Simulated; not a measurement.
# Field gradients of Zr₅Al₃ from run to run

Cell of run 1: a Materials Project structure (computed, not necessarily an observed phase), atoms as given.

```cif
data_Zr5Al3
_symmetry_space_group_name_H-M 'P6_3/mcm'
_symmetry_Int_Tables_number 193
_cell_length_a 8.3453
_cell_length_b 8.3453
_cell_length_c 5.5418
_cell_angle_alpha 90.000
_cell_angle_beta 90.000
_cell_angle_gamma 120.000
loop_
_atom_site_label
_atom_site_type_symbol
_atom_site_symmetry_multiplicity
_atom_site_Wyckoff_symbol
_atom_site_fract_x
_atom_site_fract_y
_atom_site_fract_z
Zr1 Zr 4 d 0.6667 0.3333 0.5000
Zr5 Zr 6 g 0.0000 0.7611 0.7500
Al Al 6 g 0.0000 0.3931 0.7500
```

One atom of each set is listed.

All runs are DFT with the program (plane waves and PAW, scalar-relativistic unless spin–orbit coupling is named, Γ-centred meshes, Fermi–Dirac smearing where given) in this cell.

Run 1: PBE, atoms as given; 420 eV, 5×5×6 k-points, smearing 0.05 eV.
Run 2: r2SCAN, atoms as given; 500 eV, 5×5×6 k-points, smearing 0.05 eV.
Run 3: PBE, atoms as given; 300 eV, 5×5×6 k-points, smearing 0.05 eV; this cutoff lies below the one recommended for these PAW files.

Task: What does each run give, and what moves the gradients most?

Result: 

```
run  Zr1 V_zz (η)  Zr5 V_zz (η)  Al V_zz (η)
  1  11.90 (0.00)  -5.40 (0.68)  1.16 (0.66)
  2  13.24 (0.00)  -4.99 (0.85)  1.08 (0.67)
  3  11.93 (0.00)  -5.41 (0.67)  1.15 (0.65)
```

V_zz in 10²¹ V/m². Against run 1, the gradient tensors on these sites move by at most 1.34 in run 2 (Zr1), 0.03 in run 3 (Zr5). Taken one at a time, the functional (r2SCAN with its higher cutoff) moves the tensors on these sites by up to 1.34 (largest principal value of the change, on Zr1), the cutoff by 0.03 (Zr5).

Without spin–orbit coupling (the program notes it for Zr) the gradients can shift by some per cent, and by up to a factor of two, as the program warns. With these PAW files V_zz is typically within 2 to 3 % of all-electron values, but misses above 10 % occur on Al. In runs 1, 2, 3 there is no gap above 0.1 eV, so the gradients can move by 10 % or more with the k-mesh.

Cost: 3 timed runs behind this (inputs of 16 atoms) took 17 to 55 s of wall time each, on one thread of Intel Xeon 6975P-C (Granite Rapids). Launch command: `dft run input.yaml --threads 1 --pin off --max-ram 2560MiB --backend cpu --events-out ev --progress --plain --runs-dir out`. The hosts were shared with other jobs. The program was a development build.
